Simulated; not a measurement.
TlCl: enthalpy under pressure, worked through

Theory: DFT PBE, scalar-relativistic, plane waves, PAW. Settings: 420 eV cutoff, 8×8×8 k-mesh, Gaussian smearing of 0.02 eV, no spin polarisation.

Starting point, cell and atoms relaxed:

```xyz
2
Lattice="0.0000 3.2645 3.2645 3.2645 0.0000 3.2645 3.2645 3.2645 0.0000" Properties=species:S:1:pos:R:3 pbc="T T T"
Tl    0.0000    0.0000    0.0000
Cl    3.2645    3.2645    3.2645
```

Cell and atoms were relaxed at each target pressure within the start's symmetry (Fm-3m), at zero temperature; other phases can be more stable under pressure. H = E + PV with P the target; E is the free energy at the smearing used, whose derivative the pressure is, per atom and counted from zero pressure. The mesh named is that at zero pressure; some other pressures ran on another.

Spin-orbit coupling is left out, which matters for the bands and energies of heavy elements.

```
P (GPa) V (Å³/atom) E − E0 (meV) H − H0 (meV)
      0       34.789           0.0           0.0
      3       30.834          33.2         610.5
      8       27.367         146.1        1512.6
     15       24.556         342.1        2641.1
     30       21.169         803.7        4767.5
     60       17.780        1720.8        8379.0
```

Question: Thermodynamics gives dH/dP = V along a relaxed path. Integrate V over P by the trapezoid rule and compare with the computed enthalpies.

Answer: With 1 eV/Å³ = 160.22 GPa, each step adds the mean volume times ΔP / 160.22:
| P (GPa) | ∫V dP (meV) | H − H0 (meV) | difference (meV) |
| --- | --- | --- | --- |
| 3 | 614.4 | 610.5 | 3.9 |
| 8 | 1522.5 | 1512.6 | 9.9 |
| 15 | 2656.8 | 2641.1 | 15.7 |
| 30 | 4797.2 | 4767.5 | 29.7 |
| 60 | 8443.7 | 8379.0 | 64.7 |

V(P) curves upward, so the trapezoid rule runs high; integrating a smooth curve through the same points puts that excess at about 70.2 meV at 60 GPa, against the 64.7 meV found. What is left comes from the shape of V(P) between points this far apart, and from the mesh, the smearing and the stress tolerance.

Question: At 60 GPa, how much of the enthalpy change is stored energy and how much is the PV term?

Answer: E rises by 1721 meV/atom and PV is 60 × 17.780 / 160.22 = 6658 meV/atom, so PV makes 79 % of ΔH. So between rival structures at high pressure a small difference in volume can outweigh the difference in energy: 1 % of this volume is worth 66.6 meV/atom at this pressure.

Question: What bulk modulus do the lowest pressures give?

Answer: From the pressures that the runs reached, 0.03 GPa (34.789 Å³) and 3.00 GPa (30.834 Å³), B = −ΔP/Δln V = 2.97 / 0.1207 = 25 GPa, a mean over that range. Where layers or molecules are held by dispersion forces, this functional describes the zero-pressure volume and B poorly.

Question: The gap is 2.553 eV at 0.03 GPa and 2.119 eV at 3.00 GPa. What pressure coefficient and volume deformation potential follow?

Answer: dE_g/dP = -146.2 meV/GPa, and a_V = dE_g/d ln V = −B dE_g/dP = 3.60 eV. A gap that closes or barely moves under pressure is usual where the conduction edge lies away from the zone centre, has d character, or where the bands broaden faster than they shift. If the edges move to other points of the zone within the range, this is a mean of two slopes. Gaps are Kohn–Sham gaps over the whole zone.

This rock-salt form isn't the usual stable structure of the compound.

Cost: 12 of the runs behind this (inputs of 2 atoms) took 3.6 to 25 s of wall time each (median 9.2 s), on one thread (processor not recorded). Among them: PBE cell relaxation, 8.1 s. Launch command of the longest: `dft run input.yaml --threads 1 --pin off --max-ram 1331MiB --backend cpu --events-out ev --progress --plain --runs-dir out`. The program was a development build.
